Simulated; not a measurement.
## KF (Carobbiite): the effect of functional

KF (Carobbiite):

```
CELL_PARAMETERS angstrom
0.00000 2.63574 2.63574
2.63574 0.00000 2.63574
2.63574 2.63574 0.00000
ATOMIC_POSITIONS crystal
K 0.00000 0.00000 0.00000
F 0.50000 0.50000 0.50000
```

The cell isn't the ideal one: volume scaled by 0.96.

Alike in all runs:

- Program: an electronic-structure code
- Task: single point
- Potentials or basis: all-electron LAPW, scalar-relativistic
- Basis error allowed: 0.001 eV/atom
- k mesh: 9 × 9 × 9
- Occupations: fermi-dirac, width 0.05 eV
- Spin: no spin polarisation

```tsv
functional	cutoff	gap on the mesh (eV)	pressure (GPa)
LDA	208 eV (chosen from the basis error)	?	?
PBEsol	209 eV (chosen from the basis error)	6.25	0.7
r2SCAN	210 eV (chosen from the basis error)	7.06	1.0
```

**Question.** What does the run with functional LDA give?

**Answer.** gap on the mesh 6.01 eV; pressure -2.3 GPa.

Caveats: an odd mesh through Γ misses points on the zone boundary, where band edges often lie.

Runs at the PBE level aren't shown here.

Wall times with 2 atoms in the input: LDA single point, 5.8 s; r2SCAN single point, 6 s; PBEsol single point, 7.1 s. They ran on one thread of AMD EPYC 7R43 (Zen 3). The times give a sense of scale, and aren't a controlled comparison. The hosts were shared with other jobs. The program was a development build.
